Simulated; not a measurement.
GaMo3, single run

input.yaml:

```yaml
crystal:
  lattice:
    - [5.00213576, 0.0, 0.0]
    - [0.0, 5.00213576, 0.0]
    - [0.0, 0.0, 5.00213576]
  atoms:
    - { symbol: Ga, position: [0.0, 0.0, 0.0] }
    - { symbol: Ga, position: [0.5, 0.5, 0.5] }
    - { symbol: Mo, position: [0.25, 0.0, 0.5] }
    - { symbol: Mo, position: [0.5, 0.75, 0.0] }
    - { symbol: Mo, position: [0.75, 0.0, 0.5] }
    - { symbol: Mo, position: [0.5, 0.25, 0.0] }
    - { symbol: Mo, position: [0.0, 0.5, 0.75] }
    - { symbol: Mo, position: [0.0, 0.5, 0.25] }
  symmetry: { tolerance: 0.0003 }
kpoints:
  mp_grid: { grid: [4, 4, 4], shift: [0, 0, 0] }
magnetization:
  spin_polarized: false
scf:
  occupations: { method: gaussian, width: 0.0747 }
  mixing: { preconditioner: ldos }
hamiltonian:
  pseudopotentials: { kind: paw }
  xc: r2scan
basis:
  ecutwfc: 500
output:
  forces: true
  stress: true
  eigenvalues: true
  write_density: true
  write_potential: true
  elf: true
  volumetric_format: npy
```

Launch command:

```bash
dft run input.yaml --threads 1 --pin off --max-ram 2560MiB --backend cpu --events-out ev --progress --plain --runs-dir out
```

Origin of the cell: a database entry, scaled a little.

Output (shortened):

```
Pseudopotentials: kind: paw
Pseudopotential: Ga, paw, valence charge 13, recommended cutoff 500 eV (meta_gga), Ga.paw
Pseudopotential: Mo, paw, valence charge 14, recommended cutoff 500 eV (meta_gga), Mo.paw
Functional definition: r2SCAN
  exchange = r2scan_x(k0 = k0, k1 = k1, a1 = a1)
  correlation = r2scan_c
Crystal: 8 atoms, lattice volume = 125.160 Å³
Basis set: ecut = 500 eV, 3191 PW (Γ), exchange–correlation on 160×160×160 points (64 copies of the dense FFT grid, shifted against one another)
Bands: 66, of which v1, the nominal top of the filled ones, is band 55 counted from 1 (54 counted from 0)
Symmetry: 48 space group operations
Space group: Pm-3n (ITA 223), of the structure as read, at distance tolerance 1.5e-3 Å
[… 7 lines left out …]
Initial density: superposition of atomic densities (neutral atoms: chi_scale 0, normalization atom), corrected by the library's trained network
Functional: x = r2scan, c = r2scan; τ floored in thin density (d = 2e-4 eV/Å³)
SCF iter   1: F=—  HF=-37387.424783 eV  Δρ=1.32e-2  dr2=1.83e-1  dr2_τ=1.07e-1
SCF iter   2: F=—  HF=-37387.505076 eV  Δρ=1.12e-2  dr2=2.14e-1  dr2_τ=2.30e-2  defer=45
SCF iter   3: F=—  HF=-37387.413412 eV  Δρ=2.29e-3  dr2=4.27e-3  dr2_τ=1.44e-4  defer=45
SCF iter   4: F=—  HF=-37387.410579 eV  Δρ=6.26e-4  dr2=3.98e-4  dr2_τ=5.94e-5  defer=43
SCF iter   5: F=—  HF=-37387.410405 eV  Δρ=1.31e-4  dr2=1.35e-5  dr2_τ=2.39e-6  defer=43
SCF iter   6: F=—  HF=-37387.410407 eV  Δρ=2.53e-5  dr2=3.60e-7  dr2_τ=9.88e-8  defer=43
SCF iter   7: F=-37387.410407 eV  HF=-37387.410407 eV  Δρ=4.41e-6  dr2=8.30e-9  dr2_τ=4.91e-9
SCF 1 converged in 7 iterations: F = -37387.410407 eV  dr2 = 8.30e-9
SCF converged after 7 iterations
Free energy (F): -37387.410407 eV
Harris-Foulkes:  -37387.410407 eV  (|F-HF|=1.74e-8)
Internal energy: -37387.402069 eV  (E = F + TS)
E sigma→0 (E₀):  -37387.406238 eV
Entropy (-TS):   -0.008338 eV (-1.042 meV/atom)
Fermi energy:    18.597671 eV
--- Per-component energies (eV) ---
  E_band       = -444.739993
  E_kinetic    = 2868.832112
  E_local      = -8046.526704  (includes V_loc(G=0)·N_el)
  E_nonlocal   = 1707.842212
  E_hartree    = 3143.769240
  E_xc         = -1195.583215
  E_vxc        = -1656.852701  (∫ρ·V_xc dr)
  E_paw        = -23309.577913  (= ΣΔE_a)
  E_vpaw       = -1714.037051  (= ΣTr[D̂ρ^β])
  E_aug_tail   = -0.000043  (compensation charges beyond the density's cutoff)
  E_vtau       = 108.463439  (kinetic-family band-sum trace: ∫τ·v_τ [+ j·A + Jᵃ·Aᵃ] dr)
  E_ewald      = -12553.524396
  E_core_change = -2.633362  (= ΣΔE_core)
  E_smearing   = -0.008338  (= −TS)
  Σ components = -37387.410407   (vs F -37387.410407, Δ=0.00e0)
--- Forces (eV/Å), atoms counted from 1 ---
  atom   1  Ga     0.000000     0.000000     0.000000
  atom   2  Ga     0.000000     0.000000     0.000000
  atom   3  Mo     0.000000     0.000000     0.000000
  atom   4  Mo    -0.000000    -0.000000     0.000000
  atom   5  Mo     0.000000    -0.000000     0.000000
  atom   6  Mo     0.000000     0.000000     0.000000
  atom   7  Mo    -0.000000    -0.000000    -0.000000
  atom   8  Mo    -0.000000    -0.000000     0.000000
  max |Σ_I F_I| component: 7.23e-19 eV/Å
--- Stress (GPa, compression-positive) ---
       -7.662306       0.000000       0.000000
        0.000000      -7.662306       0.000000
        0.000000       0.000000      -7.662306
  P = ⅓ Tr σ = -7.6623 GPa (-76.623 kbar)
```

Caveats: no moments, though an odd count or open d shells may carry them; the k mesh is coarse if the cell is a metal.

The run took 31 s on 1 thread of Arm Neoverse N1 (shared host), peak memory 0.67 GiB, from the program's own first density.
